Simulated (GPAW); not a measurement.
CrSBr:

```
CELL_PARAMETERS angstrom
3.54046 0.00000 0.00000
0.00000 4.75547 0.00000
0.00000 0.00000 8.39404
ATOMIC_POSITIONS crystal
Br 0.50000 0.50000 0.33404
Br 0.00000 0.00000 0.66596
Cr 0.00000 0.50000 0.12126
Cr 0.50000 0.00000 0.87874
S 0.00000 0.00000 0.07050
S 0.50000 0.50000 0.92950
```

The cell is a database's computed one.

Base run:

| Quantity | Value |
| --- | --- |
| Program | GPAW 26.7.0 |
| Functional | PBEsol |
| Potentials or basis | PAW data sets generated in the run's folder for this functional |
| Cutoff | 600 eV |
| Basis | pw |
| k mesh | 5 × 4 × 2 |
| Occupations | fermi-dirac, width 0.05 eV |
| Spin | collinear spin, ferromagnetic start |
| Starting moments | [0.0, 0.0, 3.0, 3.0, 0.0, 0.0] μB |

Its results: band gap on the k mesh 0.22 eV, direct; pressure -2.5 GPa; net moment 6.00 μB per cell; site moments Br +0.00; Cr +2.78; S -0.10 μB; largest force 0.290 eV/Å.

**Question.** The run is repeated on the same cell with these changes: functional from PBEsol to LDA; potentials or basis from PAW data sets generated in the run's folder for this functional to the program's PAW data sets (release 1.2.1) made for this functional. What comes out?

**Answer.** Band gap on the k mesh 0.08 eV, direct; pressure -5.3 GPa; net moment 6.00 μB per cell; site moments Br +0.01; Cr +2.75; S -0.09 μB; largest force 0.492 eV/Å.

Caveats: only a ferromagnetic start was run, and an antiferromagnetic order may lie lower in energy.

Wall times with 6 atoms in the input: PBEsol band structure, 15 min; LDA band structure, 15 min. They ran on one thread of Arm Neoverse V1. This isn't a like-for-like benchmark. The hosts were shared with other jobs, which can slow a run.
